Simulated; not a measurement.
Runs of the program on Nb. Symmetry: Im-3m, No. 229, cubic system. Conventional cell: a = 3.328 Å, b = 3.328 Å, c = 3.328 Å, α = 90.00°, β = 90.00°, γ = 90.00°. Nb (site symmetry m-3m) is surrounded by 8 Nb at 2.88 Å.

```tsv
level	cutoff (eV)	pressure (GPa)
PBE	217	-2.0
PBEsol	217	(a)
r2SCAN	217	-3.2
LDA	216	-11.6
```

Alike in all rows: task band structure; potentials or basis all-electron LAPW, scalar-relativistic; no spin polarisation; cell as given; k mesh 11 × 11 × 11; smearing fermi-dirac 0.05 eV; basis error allowed 0.001 eV/atom.

Problem. Fill in the values left out.

Solution. (a) -7.8.

Run times: 4 timed runs behind this took 15 to 18 s of wall time each, on one thread of Intel Xeon at 2.5 GHz (Skylake/Cascade Lake). The hosts were shared with other jobs. The program was a development build.
